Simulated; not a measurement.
# Structures of ScAg: which is lowest?

Plane-wave DFT with scalar-relativistic PAW potentials, cutoff 420 eV, Γ-centred meshes chosen by cell and gap, Gaussian smearing with energies taken to zero width. Every cell was relaxed (cell and atoms) in a run of its own, within the symmetry of its start. Functional: PBE.

Relaxed structures (starts from databases or built by putting these elements on another compound's sites):
A. Pm-3m, 2 atoms in the computed cell, a = 3.437 Å; sites (symmetry × multiplicity) Sc m-3m × 1, Ag m-3m × 1; start: database
B. P-6m2, 2 atoms in the computed cell, a = 3.313 Å, c = 4.503 Å; sites (symmetry × multiplicity) Sc -6m2 × 1, Ag -6m2 × 1; start: built

**Question.** Rank them by energy. Could pressure change the order?

**Answer.**
```tsv
structure	group	E − E(lowest) (meV/atom)	V (Å³/atom)	gap on mesh (eV)
A	Pm-3m	0.0	20.30	0.00
B	P-6m2	236	21.41	0.00
```

A is lowest, 236 meV/atom under B. The lowest is also the densest of these, so pressure wouldn't bring one of the others in at first order. Other structures may lie lower than all of these, and vibrations aren't counted.

Cost: of two timed runs behind this (PBE cell relaxation; inputs of 2 atoms), the shorter needed 18 s of wall time and the longer 7.1 min, on one thread of Arm Neoverse V1. Launch command: `dft run input.yaml --threads 1 --pin off --max-ram 2560MiB --backend cpu --events-out ev --progress --plain --runs-dir out`. The hosts were shared, and the program was a development build.
